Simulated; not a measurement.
Formation energy of Na2Au

Level of theory: DFT, r²SCAN, scalar-relativistic, no spin polarisation; plane waves to 500 eV with PAW datasets, 6×6×6 k-mesh, Gaussian smearing of 0.05 eV; PAW files: the program's generated set soft_2.

The chain of runs began from a cell as deposited in COD, expanded in volume.

It takes space group I4/mcm (No. 140, tetragonal). The conventional cell has a = 7.353 Å, b = 7.353 Å, c = 5.550 Å, α = 90.00°, β = 90.00°, γ = 90.00°. Na (site symmetry m2m) is surrounded by 4 Au at 3.05 Å and 2 Na at 3.19 Å. Around Au (site symmetry 422) lie 2 Au at 2.78 Å and 8 Na at 3.05 Å. (Neighbours are counted to 15 % beyond the shortest distance.)

The elements were computed in their standard states with the same datasets, cutoff and functional. Absolute energies hang on the potentials; compare differences alone.

Energy of the relaxed cell (6 atoms, smearing extrapolated to zero): -32283.200 eV. Elements, in eV/atom: Na -1488.614, Au -13163.509.

Question: What is the formation energy?

Answer: [-32283.200 − (4 × -1488.614 + 2 × -13163.509)] / 6 = -0.29 eV/atom, or -28 kJ per mole of atoms.

The value is for 0 K, without zero-point energy. A negative value shows stability against the elements alone, not against other compounds or structures.

No spin–orbit coupling, a notable omission for heavy elements.

The r2SCAN single point behind this (6 atoms in its input) took 46 s of wall time on 4 threads of Arm Neoverse V2, with a peak memory of 1.3 GiB. Launch command: `dft run input.yaml --threads 4 --pin off --max-ram 7168MiB --backend cpu --events-out ev --progress --plain --runs-dir out`. The host was shared with other jobs. The program was a development build.
